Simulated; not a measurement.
# LaSb (Fm-3m): a series of runs

Aim: see how the results for LaSb move with the level of theory and the settings. Levels: PBEsol, HSE06, PBE0. Tasks: single point.

Everything below comes from runs of the program. Logs are shortened: lines on timing, memory, paths and dates and some standing lists are left out, and cuts for length are marked.

## Step 1: The structure

Symmetry: Fm-3m, No. 225, cubic system. Conventional cell: a = 6.490 Å, b = 6.490 Å, c = 6.490 Å, α = 90.00°, β = 90.00°, γ = 90.00°. La (site symmetry m-3m) is surrounded by 6 Sb at 3.25 Å. Sb (site symmetry m-3m) is surrounded by 6 La at 3.25 Å.

## Step 2: Single point, PBEsol

input.yaml reads:

```yaml
crystal:
  lattice:
    - [0.0, 3.245, 3.245]
    - [3.245, 0.0, 3.245]
    - [3.245, 3.245, 0.0]
  atoms:
    - { symbol: La, position: [0.0, 0.0, 0.0] }
    - { symbol: Sb, position: [0.5, 0.5, 0.5] }
kpoints:
  mp_grid: { grid: [6, 6, 6] }
scf:
  occupations: { method: fermi_dirac, width: 0.05 }
hamiltonian:
  xc: pbesol
  pseudopotentials: { kind: all_electron, datasets: crystal }
output:
  forces: true
  stress: true
  eigenvalues: true
  elf: true
  volumetric_format: npy
```

Potentials or basis: all-electron PAW datasets made for the crystal.

Launch:

```bash
dft run input.yaml --threads 2 --pin off --max-ram 8192MiB --backend cpu --events-out ev --progress --plain --runs-dir out
```

Output:

```text
Warning: RAYON_NUM_THREADS=2 ignored (pool sized by the plan → 2); use --threads N
hamiltonian.pseudopotentials.datasets: crystal makes datasets for this crystal and solves the spheres of its atoms anew in each pass: cutoff 260.0 eV, the density's 1040.0 eV; for an error of 0.50 meV an atom under PBE, 1.0 meV for the cell; an energy difference from a run of another recipe may be off by several times the error for the cell, under r2SCAN by more, where some 0.1 meV an atom stays at smaller errors; Sb in spheres of 1.376 Å, 15 of its electrons in bands; La in spheres of 1.376 Å, 11 of its electrons in bands
Engine: dft, x86_64-unknown-linux-gnu
Pseudopotentials: kind: all_electron
Pseudopotential: La, paw, valence charge 11, recommended cutoff 260 eV (normal), crystal/all_electron/pbesol/scalar/gaussian/La, Koelling and Harmon's equation, gaussian nucleus
Pseudopotential: Sb, paw, valence charge 15, recommended cutoff 260 eV (normal), crystal/all_electron/pbesol/scalar/gaussian/Sb, Koelling and Harmon's equation, gaussian nucleus
Functional definition: PBEsol
  exchange = pbesol_x
  correlation = pbesol_c
Crystal: 2 atoms, lattice volume = 68.340 Å³
Basis set: ecut = 260 eV, 645 PW (Γ), exchange–correlation on 50×50×50 points (8 copies of the dense FFT grid, shifted against one another)
Bands: 17, of which v1, the nominal top of the filled ones, is band 13 counted from 1 (12 counted from 0)
Symmetry: 48 space group operations
Space group: Fm-3m (ITA 225), of the structure as read, at distance tolerance 4.1e-5 Å
k-points: 16 of 216
Non-local potential: La, projectors of the file, l = 0: 2, l = 1: 2, l = 2: 1, l = 3: 2
Non-local potential: Sb, projectors of the file, l = 0: 1, l = 1: 1, l = 2: 2
PAW form: soft (Blöchl's): semilocal exchange-correlation on the pseudo side does not see the compensation charge
PAW one-centre angular grid: La, 590 points (default); XC on its mesh's 1849 points in the sphere
PAW one-centre angular grid: Sb, 590 points (default); XC on its mesh's 1863 points in the sphere
Initial density: superposition of atomic densities (neutral atoms: chi_scale 0, normalization atom)
Initial wavefunctions: pseudopotential atomic-orbital guess
Functional: x = pbesol(κ = 0.804, μ = 0.12345679012345678), c = pbesol(β = 0.046)
iter 1 solved again at ethr=1.70e-3 eV; its pass at ethr=1.00e-1 eV (dr2=4.41e-1 eV) is discarded
SCF iter   1: F=—  HF=-407313.800899 eV  |F-HF|=—  |Δ(HF+E_count)|=         —  Δρ=1.96e-2  dr2=3.87e-1  ethr=1.70e-3  ⟨swp⟩=6.3  Hψ=1657  notcnv=0
preconditioner: auto → none  [insulator: Δε(μ)=0.263 eV  Ē_g=10.660 eV  σ=0.050 eV  W_gap=0.86  n_scr=14 (ndim 8)  ℏωp=16.8 eV  f_vac=0.000  D(μ)=0.15/eV (n_scr^D=0)  ε∞_Penn≈3.5]
SCF iter   2: F=—  HF=-407313.732577 eV  |F-HF|=—  |Δ(HF+E_count)|=   6.83e-2  Δρ=8.18e-3  dr2=4.83e-2  ethr=1.49e-3  ⟨swp⟩=4.6  Hψ=709  notcnv=0  defer=1
SCF iter   3: F=—  HF=-407313.726647 eV  |F-HF|=—  |Δ(HF+E_count)|=   5.93e-3  Δρ=3.77e-3  dr2=1.40e-2  ethr=1.86e-4  ⟨swp⟩=5.6  Hψ=978  notcnv=0  defer=5
iter 4 solved again at ethr=5.99e-7 eV; its pass at ethr=5.40e-5 eV (dr2=1.56e-4 eV) is discarded
SCF iter   4: F=—  HF=-407313.724044 eV  |F-HF|=—  |Δ(HF+E_count)|=   2.60e-3  Δρ=5.58e-4  dr2=1.37e-4  ethr=5.99e-7  ⟨swp⟩=4.2  Hψ=1446  notcnv=0
eigensolver tolerance schedule: the retry pair's looser diagonalisation over-reported the residual by 0.13 of it (diagonalisation noise at 0.14 of the residual, at the tolerance the schedule requests for it); recorded, not acted on — ethr = c·dr2/N_el stays at c = 1.0e-1
SCF iter   5: F=—  HF=-407313.723954 eV  |F-HF|=—  |Δ(HF+E_count)|=   8.98e-5  Δρ=2.21e-4  dr2=2.05e-5  ethr=5.28e-7  ⟨swp⟩=2.0  Hψ=483  notcnv=0
SCF iter   6: F=—  HF=-407313.723941 eV  |F-HF|=—  |Δ(HF+E_count)|=   1.29e-5  Δρ=2.14e-5  dr2=2.94e-7  ethr=7.89e-8  ⟨swp⟩=3.2  Hψ=628  notcnv=0
SCF iter   7: F=—  HF=-407313.723942 eV  |F-HF|=—  |Δ(HF+E_count)|=   3.41e-7  Δρ=4.94e-6  dr2=2.51e-8  ethr=1.13e-9  ⟨swp⟩=4.3  Hψ=733  notcnv=0
SCF iter   8: F=-407313.723942 eV  HF=-407313.723942 eV  |F-HF|=1.80e-9  |Δ(HF+E_count)|=   4.66e-9  Δρ=1.98e-6  dr2=3.49e-9  ethr=9.64e-11  ⟨swp⟩=3.5  Hψ=652  notcnv=0
SCF 1 converged in 8 iterations: F = -407313.723943 eV  dr2 = 3.49e-9
  Residual-converged pass: ⟨swp⟩=4.4  Hψ=816  notcnv=0  max |occ|·‖R‖ = 5.0e-6 eV (tolerance 5.3e-6 eV)  dr2=3.18e-9  dr2_onsite=3.03e-9  max |Δocc| = 1.6e-10
SCF converged after 8 iterations
Free energy (F): -407313.723943 eV
Harris-Foulkes:  -407313.723943 eV  (|F-HF|=1.80e-9)
Internal energy: -407313.720084 eV  (E = F + TS)
E sigma→0 (E₀):  -407313.722013 eV
Entropy (-TS):   -0.003859 eV (-1.930 meV/atom)
Past the cutoff: the bands carry plane waves up to 1.75 times it, of which those up to 1.5 times it add -0.000193 eV an atom, each by itself; the spheres take 0.000286 eV an atom off the energy for waves past 1.75 times it
By the cutoff:   a pressure is off by up to 0.006 GPa (1.2 times the spheres' own share and the shells' term, over an atom's volume, and 0.004 GPa: a bound that held against runs at twice the plane waves)
Past the cutoffs: a stress includes 0.0005 GPa for waves and charges beyond them, in addition to the slope of what the spheres take
In the spheres:  the bands' charges fall short by 2.0e-6 e at most (sound up to 1e-3)
Fermi energy:    12.237480 eV
--- Per-component energies (eV) ---
  E_band       = -142.889089
  E_kinetic    = 348.478204
  E_local      = -1598.805744  (includes V_loc(G=0)·N_el)
  E_nonlocal   = 39.224653
  E_hartree    = 738.855842
  E_xc         = -217.259404
  E_vxc        = -276.472885  (∫ρ·V_xc dr)
  E_paw        = -409618.219242  (= ΣΔE_a)
  E_vpaw       = -5285.838905  (= ΣTr[D̂ρ^β])
  E_ewald      = -2158.808750
  E_smearing   = -0.003859  (= −TS)
  E_closure    = 5152.814357  (closes the sum)
  Σ components = -407313.723943   (vs F -407313.723943, Δ=0.00e0)
  The terms above E_closure are by the made datasets' own strengths, without shells solved beside the bands.
--- Forces (eV/Å), atoms counted from 1 ---
  atom   1  La    -0.00000000     0.00000000    -0.00000000
  atom   2  Sb     0.00000000     0.00000000     0.00000000
  max |Σ_I F_I| component: 1.42e-29 eV/Å
--- Stress (GPa, compression-positive) ---
       -0.875371      -0.000000       0.000000
        0.000000      -0.875371       0.000000
        0.000000       0.000000      -0.875371
  P = ⅓ Tr σ = -0.8754 GPa (-8.754 kbar)
--- Band table (eV; the first three rows and the last of 16) ---
  k-point 0: bands = ["-20.1657", "-15.2772", "-15.2772", "-15.2485", "-15.2485", "-15.2485", "-3.7681", "-3.7681", "-3.7681", "3.3494", "12.5255", "12.5255", "12.5255", "13.5755", "13.5755"]
  k-point 1: bands = ["-20.1611", "-15.2776", "-15.2776", "-15.2484", "-15.2481", "-15.2481", "-3.8601", "-3.7694", "-3.7694", "3.6386", "11.3090", "11.7943", "11.7943", "13.6458", "13.8604"]
  k-point 2: bands = ["-20.1518", "-15.2786", "-15.2786", "-15.2481", "-15.2473", "-15.2473", "-4.0328", "-3.7720", "-3.7720", "4.2868", "9.7518", "10.9752", "10.9752", "13.8766", "14.2615"]
  k-point 15: bands = ["-20.1448", "-15.2772", "-15.2704", "-15.2485", "-15.2465", "-15.2454", "-3.9802", "-3.9053", "-3.8773", "4.1397", "10.8333", "10.8648", "11.1329", "13.4438", "14.3032"]
```

Run time: 5.5 s. Hardware: 2 threads of AMD EPYC 7R43 (Zen 3), shared host; peak memory 0.45 GiB.

What came out:

- Free energy: -407313.7239 eV
- Pressure: -0.9 GPa
- Band gap on the k mesh: none (metal or under the smearing width)

Caveat: the k mesh is thin for a metal, which can move the energy by tens of meV per atom. The run has no spin-orbit coupling, so splittings on La, Sb are missing.

## Step 3: Single point, HSE06

input.yaml: that of step 2 with these lines changed.

```diff
@@ -13,3 +13,3 @@
 hamiltonian:
-  xc: pbesol
+  xc: hse06
   pseudopotentials: { kind: all_electron, datasets: crystal }
@@ -18,4 +18 @@
   stress: true
-  eigenvalues: true
-  elf: true
-  volumetric_format: npy
```

Potentials or basis: all-electron PAW datasets made for the crystal.

Launch:

```bash
dft run input.yaml --threads 2 --pin off --max-ram 8192MiB --backend cpu --events-out ev --progress --plain --runs-dir out
```

Run time: 6.1 min. Hardware: 2 threads of AMD EPYC 7R43 (Zen 3), shared host; peak memory 1.3 GiB.

It converged, with:

```yaml
Free_energy: -407476.7206 eV
Pressure: 1.2 GPa
Band_gap_on_the_k_mesh: none (metal or under the smearing width)
```

Levels at points of the mesh, in eV from the Fermi level:
| k point | band 10 | band 11 | band 12 | band 13 | band 14 | band 15 |
| --- | --- | --- | --- | --- | --- | --- |
| (0.00, 0.00, 0.00) | -10.12 | 0.26 | 0.26 | 0.26 | 1.59 | 1.59 |
| (0.00, 0.00, -0.50) | -8.58 | -3.83 | -2.04 | -2.04 | 3.10 | 3.86 |
| (0.00, -0.50, -0.50) | -9.43 | -2.02 | -0.48 | -0.48 | -0.14 | 3.26 |

Caveat: the k mesh is thin for a metal, which can move the energy by tens of meV per atom; the program warned that the printed levels may be off, so bands, gaps and densities of states are rough. The run has no spin-orbit coupling, so splittings on La, Sb are missing.

## Step 4: Single point, PBE0

input.yaml: that of step 3 with these lines changed.

```diff
@@ -13,3 +13,3 @@
 hamiltonian:
-  xc: hse06
+  xc: pbe0
   pseudopotentials: { kind: all_electron, datasets: crystal }
```

Launch:

```bash
dft run input.yaml --threads 2 --pin off --max-ram 8192MiB --backend cpu --events-out ev --progress --plain --runs-dir out
```

Wall time 5.6 min (2 threads of AMD EPYC 7R43 (Zen 3), shared host); peak memory 1.2 GiB.

Results (log left out):

```
Free energy            : -407474.8118 eV
Pressure               : 1.3 GPa
Band gap on the k mesh : none (metal or under the smearing width)
```

Levels at points of the mesh, in eV from the Fermi level:
```tsv
k point	band 10	band 11	band 12	band 13	band 14	band 15
(0.00, 0.00, 0.00)	-10.58	0.29	0.29	0.29	1.86	1.86
(0.00, 0.00, -0.50)	-9.02	-4.31	-2.46	-2.46	3.41	4.19
(0.00, -0.50, -0.50)	-9.89	-2.45	-0.82	-0.82	-0.27	3.55
```

Caveat: the k mesh is thin for a metal, which can move the energy by tens of meV per atom; the program warned that the printed levels may be off, so bands, gaps and densities of states are rough.

## Step 5: Overview

```tsv
level	cutoff (eV)	gap on the mesh (eV)	pressure (GPa)
PBEsol	260	none	-0.9
HSE06	290	none	1.2
PBE0	290	none	1.3
```

Alike in all rows: task single point; potentials or basis all-electron PAW datasets made for the crystal; no spin polarisation; cell as given; k mesh 6 × 6 × 6; smearing fermi-dirac 0.05 eV.

Every run on the cell as given and a fine mesh finds a metal. The pressure there spans -0.9 GPa (PBEsol) to 1.3 GPa (PBE0); a positive pressure means that this level wants a larger cell, a negative one a smaller.

Caveats: the k mesh is thin for a metal, which can move the energy by tens of meV per atom; the program warned that the printed levels may be off, so bands, gaps and densities of states are rough (some runs).

Compare energies only between runs with the same functional and basis.
